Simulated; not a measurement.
**Cu3Pt: the effect of functional**

Cu3Pt:

```
Pt Cu
1.0
     3.73457    0.00000    0.00000
     0.00000    3.73457    0.00000
     0.00000    0.00000    3.73457
Pt Cu
1 3
Direct
  0.00000 0.00000 0.00000
  0.50000 0.50000 0.00000
  0.50000 0.00000 0.50000
  0.00000 0.50000 0.50000
```

The cell isn't the ideal one: volume scaled by 1.02.

Alike in all runs:

| Item | Value |
| --- | --- |
| Program | unnamed code |
| Task | single point |
| Potentials or basis | all-electron LAPW, scalar-relativistic |
| Cutoff | 267 eV (chosen from the basis error) |
| Basis error allowed | 0.002 eV/atom |
| k mesh | 7 × 7 × 7 |
| Occupations | fermi-dirac, width 0.05 eV |
| Spin | no spin polarisation |

```csv
functional,pressure (GPa)
LDA,-14.9
PBEsol,-9.2
r2SCAN,?
```

Q: What does the run with functional r2SCAN give?

A: Pressure -6.8 GPa.

Timing: 3 timed runs behind this (inputs of 4 atoms) needed 16 to 24 s of wall time each, on 2 threads of Intel Xeon Platinum 8375C (Ice Lake). The hosts were shared with other jobs. The program was a development build.
